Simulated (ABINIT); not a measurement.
SnS2 (Berndtite-2T):

```xyz
3
Lattice="3.6390 0.0000 0.0000 -1.8195 3.1515 0.0000 0.0000 0.0000 5.8680" Properties=species:S:1:pos:R:3 pbc="T T T"
Sn    0.0000    0.0000    0.0000
S     1.8195    1.0505    4.4010
S     0.0000    2.1010    1.4670
```

* Program: ABINIT 10.8.3 (patched build)
* Task: single point
* Functional: PBE
* Potentials or basis: JTH PAW PBE v2.0
* Cutoff: 599 eV
* k mesh: 8 × 8 × 5
* Occupations: fermi-dirac, width 0.05 eV
* Spin: no spin polarisation

On this cell: pressure 4.3 GPa; largest force 0.245 eV/Å; band gap on the k mesh 1.46 eV, indirect (least direct gap 1.94 eV).

The same run follows on a disturbed copy (atoms moved at random, drawn with an rms of 0.05 Å):

```
Sn S
1.0
     3.63900    0.00000    0.00000
    -1.81950    3.15147    0.00000
     0.00000    0.00000    5.86800
Sn S
1 2
Direct
  0.99016 0.98852 0.00451
  0.66031 0.33255 0.74897
  0.33613 0.66775 0.24460
```

Question: What does the disturbed cell give?

Answer: The energy moves by +11.2 meV/atom; pressure 5.0 GPa; largest force 0.887 eV/Å; band gap on the k mesh 1.46 eV, indirect (least direct gap 1.94 eV).

Forces on the atoms (eV/Å):
```
Sn   0.094  0.268 -0.841
S    0.048 -0.101  0.004
S   -0.142 -0.166  0.837
```

Stress tensor (GPa, compression positive):
```
 5.18  0.11 -0.55
 0.11  4.92 -0.18
-0.55 -0.18  4.95
```

Caveats: spin-orbit coupling is left out, which moves the levels of the heavy elements; an odd mesh through Γ misses points on the zone boundary, where band edges often lie; this functional lacks dispersion, which binds the layers, so the pressure and a relaxed spacing across them are unreliable (some runs).

Of two timed runs behind this (PBE single point; inputs of 3 atoms), the shorter took 54 s of wall time and the longer 3.6 min, on one thread of Arm Neoverse V1. Launch command: `abinit run.abi > log 2>&1`. The hosts were shared with other jobs, which can slow a run.
